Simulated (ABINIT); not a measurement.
MnO:

```
CELL_PARAMETERS angstrom
0.00000 2.22391 2.22391
2.22391 0.00000 2.22391
2.22391 2.22391 0.00000
ATOMIC_POSITIONS crystal
Mn 0.00000 0.00000 0.00000
O 0.50000 0.50000 0.50000
```

The cell is a database's computed one.

- Program: ABINIT 10.8.3 (patched build)
- Task: relaxation of cell and atoms
- Functional: LDA
- Potentials or basis: PseudoDojo NC SR LDA v0.4.1 standard
- Cutoff: 1306 eV
- k mesh: 8 × 8 × 8
- Occupations: fermi-dirac, width 0.05 eV
- Spin: collinear spin, ferromagnetic start
- Starting moments: [4.0, 0.0] μB

At the start: pressure -16.0 GPa; volume 11.00 Å³/atom.

How do energy, volume and symmetry change on relaxing?

Over 7 steps the energy falls by 90.6 meV/atom and the volume is 9.31 Å³/atom (-15.4 %); space group Fm-3m (No. 225, to 0.05 Å); moment 3.99 μB per cell.

Step by step:
```csv
step,energy change (eV),largest force (eV/Å),pressure (GPa),volume (Å³)
1,0.0000,0.0000,-16.00,22.00
2,-0.0879,0.0000,-10.32,20.94
3,-0.1701,0.0000,-4.79,19.33
4,-0.1759,0.0000,3.98,18.18
5,-0.1811,0.0000,-0.43,18.67
6,-0.1812,0.0000,-0.05,18.62
7,-0.1812,0.0000,0.00,18.62
```

Final structure:
```
CELL_PARAMETERS angstrom
0.00000 2.10359 2.10359
2.10359 0.00000 2.10359
2.10359 2.10359 0.00000
ATOMIC_POSITIONS crystal
Mn 0.00000 0.00000 0.00000
O 0.50000 0.50000 0.50000
```

Caveat: the volume moved by over 15 %; a cell with one magnetic atom can't hold antiferromagnetic order, which such compounds often take.

A run of the LDA cell relaxation behind this (2 atoms in its input) took 3.2 min of wall time on 4 MPI ranks of Arm Neoverse V2. Command: `mpirun --bind-to none -np 4 abinit run.abi > log 2>&1`. The host was shared with other jobs.
